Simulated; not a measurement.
# Fe3Si: further runs on the relaxed cell, part 3 of 3

The task, for Fe3Si: relax it again with other functionals.

DFT PBE, scalar-relativistic, plane waves, PAW. The steps go on from the part before. Steps at another level of theory say so in their titles or inputs.

## Step 4: Relaxing with PBE+D3(BJ)

Input file input.yaml:

```yaml
crystal:
  lattice:
    - [0.0, 2.8009639724, 2.8009639724]
    - [2.8009639724, 0.0, 2.8009639724]
    - [2.8009639724, 2.8009639724, 0.0]
  atoms:
    - { symbol: Fe, position: [0.5, 0.5, 0.5], spin: 2.78 }
    - { symbol: Fe, position: [0.25, 0.25, 0.25], spin: 1.45 }
    - { symbol: Fe, position: [0.75, 0.75, 0.75], spin: 1.45 }
    - { symbol: Si, position: [0.0, 0.0, 0.0] }
basis:
  ecutwfc: 420
kpoints:
  mp_grid: { grid: [14, 14, 14] }
hamiltonian:
  xc: pbe
  dispersion: d3bj
scf:
  occupations: { method: gaussian, width: 0.1 }
output:
  forces: true
  stress: true
  eigenvalues: true
  populations: true
magnetization:
  spin_polarized: true
relax:
  adjacent_minimum: "off"
  f_tol: 0.005
  max_steps: 50
  cell: { stress_tol: 0.05 }
```

The run is started by

```sh
> dft run input.yaml --threads 1 --pin off --max-ram 2560MiB --backend cpu --events-out ev --progress --plain --runs-dir out
```

Output:

```text
Warning: RAYON_NUM_THREADS=1 ignored (pool sized by the plan → 1); use --threads N
Engine: dft, aarch64-unknown-linux-gnu
Pseudopotentials: kind: paw
Pseudopotential: Fe, paw, valence charge 16, recommended cutoff 420 eV (normal), Fe.paw
Pseudopotential: Si, paw, valence charge 4, recommended cutoff 420 eV (normal), Si.paw
Functional definition: PBE
  parameter kappa = 0.804
  parameter beta = 0.06672455060314922
  exchange = pbe_x(kappa = kappa, mu = beta*pi^2/3)
  correlation = pbe_c(beta = beta)
Crystal: 4 atoms, lattice volume = 43.949 Å³
Basis set: ecut = 420 eV, 869 PW (Γ), exchange–correlation on 54×54×54 points (8 copies of the dense FFT grid, shifted against one another)
Bands: 35, of which v1, the nominal top of the filled ones, is band 26 counted from 1 (25 counted from 0)
Symmetry: 48 space group operations
Space group: Fm-3m (ITA 225), of the structure as read, at distance tolerance 3.5e-5 Å
Magnetic group: BNS 225.116 (UNI 1618), of the structure as read, at distance tolerance 3.5e-5 Å
k-points: 104 of 2744
Non-local potential: Fe, projectors of the file, l = 0: 3, l = 1: 2, l = 2: 3, l = 3: 1
Non-local potential: Si, projectors of the file, l = 0: 2, l = 1: 2, l = 2: 2
PAW form: soft (Blöchl's): semilocal exchange-correlation on the pseudo side does not see the compensation charge
PAW one-centre angular grid: Fe, 590 points (default); XC on 64 Gauss nodes
PAW one-centre angular grid: Si, 110 points (default); XC on 64 Gauss nodes
Initial density: superposition of atomic densities (chi_scale 0.1, normalization cell)
Starting moments: Σ|m| = 5.68 μB on 3 of 4 sites
Initial wavefunctions: pseudopotential atomic-orbital guess
Functional: x = pbe(κ = 0.804, μ = 0.2195149727645171), c = pbe(β = 0.06672455060314922)
SCF iter   1: F=—  HF=-14078.522399 eV  |F-HF|=—  |Δ(HF+E_count)|=         —  Δρ=6.82e-2 (↑4.73e-2 ↓6.82e-2)  dr2=3.42e0  dr2_m=1.60e-1  M=5.112 μB ∫|m|=5.318 μB  β_m=0.30  ethr=3.10e-3  ⟨swp⟩=5.2  Hψ=25302  notcnv=0
Mixer restart at iter 1: flushing history
preconditioner: auto → Kerker (q_TF=auto, 2.806 Å⁻¹)  [metal: Δε(μ)=0.006 eV  Ē_g=6.962 eV  σ=0.100 eV  W_gap=0.03  n_scr=14 (ndim 8)  ℏωp=29.6 eV  f_vac=0.000  D(μ)=3.81/eV (n_scr^D=58)]
spin=Collinear: Kerker preconditioning applied to the charge; magnetization (m = ρ↑ − ρ↓) channel mixes plain (no charge-response kernel on spin).
SCF iter   2: F=—  HF=-14077.563884 eV  |F-HF|=—  |Δ(HF+E_count)|=   9.59e-1  Δρ=3.38e-2 (↑1.17e-2 ↓3.38e-2)  dr2=3.86e-1  dr2_m=1.24e-1  M=5.177 μB ∫|m|=5.433 μB  β_m=0.37  ethr=3.10e-3  ⟨swp⟩=2.5  Hψ=12776  notcnv=0  defer=464
SCF iter   3: F=—  HF=-14078.867179 eV  |F-HF|=—  |Δ(HF+E_count)|=    1.30e0  Δρ=1.63e-2 (↑1.45e-2 ↓1.63e-2)  dr2=2.03e-1  dr2_m=5.29e-2  M=5.156 μB ∫|m|=5.475 μB  β_m=0.68  ethr=7.43e-4  ⟨swp⟩=2.0  Hψ=8738  notcnv=0  defer=464
SCF iter   4: F=—  HF=-14080.066361 eV  |F-HF|=—  |Δ(HF+E_count)|=         —  Δρ=1.49e-2 (↑1.49e-2 ↓9.22e-3)  dr2=2.58e-1  dr2_m=8.08e-3  M=5.089 μB ∫|m|=5.492 μB  β_m=0.68  ethr=3.90e-4  ⟨swp⟩=2.2  Hψ=12269  notcnv=0  defer=478
Mixer restart at iter 4: flushing history
SCF iter   5: F=—  HF=-14080.212929 eV  |F-HF|=—  |Δ(HF+E_count)|=         —  Δρ=9.33e-3 (↑9.33e-3 ↓6.38e-3)  dr2=6.04e-2  dr2_m=2.69e-3  M=5.016 μB ∫|m|=5.430 μB  β_m=0.68  ethr=3.90e-4  ⟨swp⟩=2.7  Hψ=14115  notcnv=0  defer=483
Mixer restart at iter 5: flushing history
SCF iter   6: F=—  HF=-14080.203953 eV  |F-HF|=—  |Δ(HF+E_count)|=   8.98e-3  Δρ=7.90e-3 (↑7.90e-3 ↓6.01e-3)  dr2=7.96e-2  dr2_m=6.42e-4  M=5.024 μB ∫|m|=5.456 μB  β_m=0.55  ethr=1.16e-4  ⟨swp⟩=2.1  Hψ=13940  notcnv=0  defer=493
SCF iter   7: F=—  HF=-14080.195068 eV  |F-HF|=—  |Δ(HF+E_count)|=   8.88e-3  Δρ=2.20e-3 (↑1.80e-3 ↓2.20e-3)  dr2=1.13e-2  dr2_m=1.16e-4  M=5.014 μB ∫|m|=5.443 μB  β_m=0.78  ethr=1.16e-4  ⟨swp⟩=2.0  Hψ=10675  notcnv=0  defer=494
SCF iter   8: F=—  HF=-14080.194455 eV  |F-HF|=—  |Δ(HF+E_count)|=   6.13e-4  Δρ=2.57e-3 (↑2.57e-3 ↓1.16e-3)  dr2=3.25e-3  dr2_m=3.04e-4  M=4.990 μB ∫|m|=5.420 μB  β_m=0.60  ethr=2.18e-5  ⟨swp⟩=2.0  Hψ=11640  notcnv=0  defer=493
SCF iter   9: F=—  HF=-14080.193803 eV  |F-HF|=—  |Δ(HF+E_count)|=   6.52e-4  Δρ=1.19e-3 (↑1.19e-3 ↓5.97e-4)  dr2=9.35e-4  dr2_m=4.27e-5  M=4.997 μB ∫|m|=5.426 μB  β_m=0.80  ethr=6.25e-6  ⟨swp⟩=2.0  Hψ=9686  notcnv=0  defer=493
SCF iter  10: F=—  HF=-14080.194114 eV  |F-HF|=—  |Δ(HF+E_count)|=   3.11e-4  Δρ=1.42e-4 (↑8.71e-5 ↓1.42e-4)  dr2=1.92e-5  dr2_m=1.09e-6  M=5.001 μB ∫|m|=5.430 μB  β_m=0.82  ethr=1.80e-6  ⟨swp⟩=2.0  Hψ=10045  notcnv=0  defer=493
SCF iter  11: F=—  HF=-14080.194116 eV  |F-HF|=—  |Δ(HF+E_count)|=   1.68e-6  Δρ=5.70e-5 (↑3.31e-5 ↓5.70e-5)  dr2=2.27e-6  dr2_m=1.52e-7  M=5.001 μB ∫|m|=5.430 μB  β_m=0.91  ethr=3.69e-8  ⟨swp⟩=2.1  Hψ=10119  notcnv=0  defer=493
SCF iter  12: F=—  HF=-14080.194116 eV  |F-HF|=—  |Δ(HF+E_count)|=   7.95e-8  Δρ=1.82e-5 (↑1.52e-5 ↓1.82e-5)  dr2=3.41e-7  dr2_m=1.63e-8  M=5.000 μB ∫|m|=5.429 μB  β_m=0.95  ethr=4.36e-9  ⟨swp⟩=2.2  Hψ=9742  notcnv=0  defer=493
SCF iter  13: F=—  HF=-14080.194116 eV  |F-HF|=—  |Δ(HF+E_count)|=   5.41e-8  Δρ=1.19e-5 (↑4.62e-6 ↓1.19e-5)  dr2=9.14e-8  dr2_m=9.13e-9  M=5.000 μB ∫|m|=5.429 μB  β_m=0.98  ethr=6.56e-10  ⟨swp⟩=2.0  Hψ=8790  notcnv=0  defer=493
SCF iter  14: F=—  HF=-14080.194116 eV  |F-HF|=—  |Δ(HF+E_count)|=   1.12e-8  Δρ=1.16e-5 (↑7.86e-6 ↓1.16e-5)  dr2=1.47e-7  dr2_m=6.40e-9  M=5.000 μB ∫|m|=5.429 μB  β_m=0.99  ethr=1.76e-10  ⟨swp⟩=2.2  Hψ=11616  notcnv=0  defer=493
SCF iter  15: F=-14080.194116 eV  HF=-14080.194116 eV  |F-HF|=2.13e-8  |Δ(HF+E_count)|=   1.07e-8  Δρ=4.11e-6 (↑3.71e-6 ↓4.11e-6)  dr2=2.23e-8  dr2_m=8.56e-10  M=5.000 μB ∫|m|=5.429 μB  ethr=1.76e-10  ⟨swp⟩=6.5  Hψ=24431  notcnv=0
SCF 1 converged in 15 iterations: F = -14080.194116 eV  dr2 = 2.23e-8
relax step   1: F+E_penalty+E_count = -14080.19411581 eV  Δ(F+E_penalty+E_count) = +0.000e0 eV  max|allowed force component| = 5.320e-17 eV/Å  Δτ_max = 0.0000 Å  P = -6.302 GPa  Ω = 43.949 Å³  (15 SCF iters, dr2 threshold 1.00e-7 eV, accepted)
[... 17 lines left out ...]
relax step   2: F+E_penalty+E_count = -14080.21540516 eV  Δ(F+E_penalty+E_count) = -2.129e-2 eV  max|allowed force component| = 2.197e-16 eV/Å  Δτ_max = 0.0000 Å  P = -2.786 GPa  Ω = 43.215 Å³  energy of the carried Pulay correction = +3.783e-4 eV  (10 SCF iters, dr2 threshold 4.00e-7 eV, accepted)
[... 14 lines left out ...]
relax step   3: F+E_penalty+E_count = -14080.22048761 eV  Δ(F+E_penalty+E_count) = -5.082e-3 eV  max|allowed force component| = 1.110e-16 eV/Å  Δτ_max = 0.0000 Å  P = +0.091 GPa  Ω = 42.651 Å³  energy of the carried Pulay correction = +6.734e-4 eV  (10 SCF iters, dr2 threshold 4.00e-7 eV, accepted)
[... 13 lines left out ...]
relax step   4: F+E_penalty+E_count = -14080.22048372 eV  Δ(F+E_penalty+E_count) = +3.888e-6 eV  max|allowed force component| = 1.642e-16 eV/Å  Δτ_max = 0.0000 Å  P = -0.000 GPa  Ω = 42.668 Å³  energy of the carried Pulay correction = +6.642e-4 eV  (9 SCF iters, dr2 threshold 2.05e-8 eV, accepted)
[... 14 lines left out ...]
relax step   5: F+E_penalty+E_count = -14080.21985800 eV  Δ(F+E_penalty+E_count) = +6.257e-4 eV  max|allowed force component| = 2.035e-16 eV/Å  Δτ_max = 0.0000 Å  P = +0.001 GPa  Ω = 42.668 Å³  stress off target by 7.11e-4 GPa  SCF on the basis re-selected at this cell (its energy is not comparable with the rows above)  (10 SCF iters)
basis re-selected at this cell: Δ(F+E_penalty+E_count) = +6.257e-4 eV, ΔP = +0.001 GPa vs the last step (what re-selecting the basis moved, of the pressure what is left beyond the Pulay correction that the steps carried, after the strain that the cell walked since its last selection, with what the two solves' SCF thresholds leave and, on support functions, any second-order correction that the steps lacked; it is no measure of the basis error at this ecutwfc). This SCF's stress stands 7.11e-4 GPa from its target on what of the cell is left free (relax.cell.stress_tol is 5.00e-2 GPa) and its largest allowed force component is 2.04e-16 eV/Å (relax.f_tol is 5.00e-3 eV/Å): within both
SCF converged after 10 iterations
Magnetization: 4.8067 μB (28.4033 up, 23.5967 down)
Absolute magnetization: 5.1973 μB (∫|ρ↑−ρ↓|, with the PAW one-centre terms)
Spin contamination: 0.0775 ħ² per cell (⟨S²⟩ above its minimum at these occupations)
Per-site moments (μB) at R_I (Å): [(2.479876366708857, 0.9907871430650461), (1.2312608672091279, 0.9907871430650461), (1.2312608672091279, 0.9907871430650461), (-0.05250067985295539, 0.9907871430650461)]
Free energy (F): -14080.219858 eV
Harris-Foulkes:  -14080.219858 eV  (|F-HF|=3.27e-11)
Internal energy: -14080.203756 eV  (E = F + TS)
E sigma→0 (E₀):  -14080.211807 eV
Entropy (-TS):   -0.016102 eV (-4.025 meV/atom)
Fermi energy:    18.848918 eV
--- Per-component energies (eV) ---
  E_band       = -580.274029
  E_kinetic    = 1109.541489
  E_local      = -6912.507754  (includes V_loc(G=0)·N_el)
  E_nonlocal   = 675.611918
  E_hartree    = 2977.223545
  E_xc         = -414.634719
  E_vxc        = -510.070407  (∫ρ·V_xc dr)
  E_paw        = -4610.535002  (= ΣΔE_a)
  E_vpaw       = -897.299490  (= ΣTr[D̂ρ^β])
  E_aug_tail   = 0.003027  (compensation charges beyond the density's cutoff)
  E_ewald      = -6903.196081
  E_disp       = -1.710179  (pairwise vdW)
  E_smearing   = -0.016102  (= −TS)
  E_closure    = 0.000000  (closes the sum)
  Σ components = -14080.219858   (vs F -14080.219858, Δ=0.00e0)
--- Forces (eV/Å), atoms counted from 1 ---
  atom   1  Fe     0.00000000    -0.00000000     0.00000000
  atom   2  Fe     0.00000000    -0.00000000    -0.00000000
  atom   3  Fe    -0.00000000     0.00000000     0.00000000
  atom   4  Si    -0.00000000     0.00000000    -0.00000000
  max |Σ_I F_I| component: 1.85e-17 eV/Å
--- Stress (GPa, compression-positive) ---
        0.000711       0.000000       0.000000
        0.000000       0.000711      -0.000000
        0.000000       0.000000       0.000711
  P = ⅓ Tr σ = 0.0007 GPa (0.007 kbar)
--- Band table (eV; the first three rows and the last of 208) ---
  k-point 0 ↑: bands = ["-69.8141", "-68.5132", "-68.4937", "-35.8797", "-35.8797", "-35.8797", "-34.6292", "-34.6292", "-34.6292", "-34.5446", "-34.5446", "-34.5446", "7.0482", "14.0843", "14.0843", "14.3913", "14.3913", "14.3913", "15.5172", "15.5172", "15.5172", "17.6376", "17.6376", "18.2398", "18.2398", "18.2398", "18.6633", "18.6633", "22.8721", "23.2778", "23.2778", "23.2778", "24.4493", "24.4493", "24.4493"]
[... 3 lines left out ...]
--- Relaxed structure (4 steps of the walk, 4 accepted, 1 SCFs on fresh bases) ---
  F+E_penalty+E_count = -14080.21985800 eV   max|allowed force component| = 2.035e-16 eV/Å   (the final SCF, on the basis selected at the relaxed cell)
  cell:  # Å, volume = 42.6685 Å³
    - [1.050920481784716e-34, 2.773484721251999, 2.773484721251999]
    - [2.773484721251999, -2.8661467685037693e-35, 2.773484721251999]
    - [2.773484721251999, 2.773484721251999, -1.146458707401508e-34]
  atoms:
    - { symbol: Fe, position: [0.49999999999999994, 0.49999999999999994, 0.49999999999999994] }
    - { symbol: Fe, position: [0.24999999999999997, 0.24999999999999997, 0.24999999999999997] }
    - { symbol: Fe, position: [0.75, 0.75, 0.75] }
    - { symbol: Si, position: [3.6662801628199554e-35, 4.89732661553728e-35, -5.371839066402861e-36] }
--- Löwdin populations: 4 sites ---
  site symbol       q [e]    m [muB]
     0     Fe     15.5131     2.5364
     1     Fe     15.7533     1.2612
     2     Fe     15.7533     1.2612
     3     Si      4.3667    -0.1443
  spilling = 0.011802 (of n_electrons = 52.000000)
```

Run time: 2.1 min. Hardware: 1 thread of Arm Neoverse V2, shared host; peak memory 0.54 GiB.

The steps of the relaxation:

| step | energy from step 1 (eV/cell) | largest force component (eV/Å) | pressure (GPa) | volume (Å³) |
| --- | --- | --- | --- | --- |
| 1 | 0.0000 | 0.0000 | -6.30 | 43.95 |
| 2 | -0.0213 | 0.0000 | -2.79 | 43.22 |
| 3 | -0.0264 | 0.0000 | 0.09 | 42.65 |
| 4 | -0.0264 | 0.0000 | 0.00 | 42.67 |
| 5 | -0.0257 | 0.0000 | 0.00 | 42.67 |

Step 1 is the start. Step 5 repeats the geometry before it on a plane-wave basis chosen anew for that cell, so its energy need not be comparable with the rows above.

Lengths and angles in the start's conventional setting:

|  | before | after | change |
| --- | --- | --- | --- |
| a (Å) | 5.602 | 5.547 | -1.0 % |
| b (Å) | 5.602 | 5.547 | -1.0 % |
| c (Å) | 5.602 | 5.547 | -1.0 % |
| volume (Å³/atom) | 10.99 | 10.67 | -2.9 % |
| shortest distance (Å) | 2.426 | 2.402 | -1.0 % |
| space group (0.01 Å) | Fm-3m | Fm-3m | same |

The run keeps the 48 symmetry operations of the start, so it could not have lowered the symmetry.

Per atom:

```
atom  moment in the atom's sphere (μB)  Löwdin electrons
 Fe1                              2.48             15.51
 Fe2                              1.23             15.75
 Fe3                              1.23             15.75
 Si4                             -0.05              4.37
```

The Löwdin counts miss 0.61 of the 52 electrons, which the atomic orbitals do not span, so they are no charges.

## Step 5: Relaxed cells side by side

Lengths are those of the vectors of the cell that was run.

```
functional  a (Å)  b (Å)  c (Å)  volume (Å³/atom)  against the listed cell  gap on the mesh (eV)
       PBE  3.961  3.961  3.961             10.99                   -2.2 %                  0.00
    PBEsol  3.909  3.909  3.909             10.56                   -6.0 %                  0.00
PBE+D3(BJ)  3.922  3.922  3.922             10.67                   -5.1 %                  0.00
```

## Step 6: Outcome

The summary covers parts 1 to 3.

```
                                                                quantity                                                                                                         value
step 3, run with dispersion d3bj, dr2_threshold 1.0e-11 (against step 2)  -398.1 meV/atom; the absolute moment goes from 5.04 to 4.73 μB; the final volume goes from 42.24 to 41.14 Å³
```

The volumes rise in the order PBEsol, PBE+D3(BJ), PBE, over 4.0 %. PBE comes nearest to the reported cell (-2.2 %), which holds thermal expansion that these runs lack.
